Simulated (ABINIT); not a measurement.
Zn2SeS:

```
Se Zn S
1.0
     1.95375    1.12800    6.38365
    -1.95375    1.12800    6.38365
     0.00000   -2.25600    6.38365
Se Zn S
1 2 1
Direct
  0.62453 0.62453 0.62453
  0.49638 0.49638 0.49638
  0.00374 0.00374 0.00374
  0.12535 0.12535 0.12535
```

The cell comes from a database or a generator and needn't be the stable form of this composition.

| Item | Value |
| --- | --- |
| Program | ABINIT 10.8.3 (patched build) |
| Task | single point |
| Functional | PBEsol |
| Potentials or basis | JTH PAW PBE v2.0 |
| Cutoff | 599 eV |
| k mesh | 8 × 8 × 8 |
| Occupations | fermi-dirac, width 0.05 eV |
| Spin | no spin polarisation |

On this cell: pressure -1.3 GPa; largest force 0.028 eV/Å; band gap on the k mesh 1.36 eV, direct.

The same run follows on a disturbed copy (atoms moved at random, drawn with an rms of 0.05 Å):

```
CELL_PARAMETERS angstrom
1.95375 1.12800 6.38365
-1.95375 1.12800 6.38365
0.00000 -2.25600 6.38365
ATOMIC_POSITIONS crystal
Se 0.63373 0.62312 0.62280
Zn 0.49118 0.49425 0.49090
Zn 0.00647 0.00250 0.00627
S 0.11868 0.11489 0.13353
```

Problem. What does the disturbed cell give?

Solution. The energy moves by +16.6 meV/atom; pressure -0.9 GPa; largest force 0.723 eV/Å; band gap on the k mesh 1.19 eV, direct.

Forces on the atoms (eV/Å):
```
Se  -0.092 -0.142 -0.634
Zn   0.083 -0.195  0.492
Zn   0.077  0.106 -0.540
S   -0.069  0.230  0.682
```

Stress tensor (GPa, compression positive):
```
-0.95 -0.24  0.15
-0.24 -1.11 -0.04
 0.15 -0.04 -0.52
```

Caveats: the PAW data sets were made with another functional, which shifts forces and pressure a little.

A k mesh can miss the band edges.

Of two timed runs behind this (PBEsol single point; inputs of 4 atoms), the shorter needed 3.3 min of wall time and the longer 16 min, on 4 MPI ranks of Arm Neoverse V2. Launch command: `mpirun --bind-to none -np 4 abinit run.abi > log 2>&1`. The hosts were shared, so the times are rough.
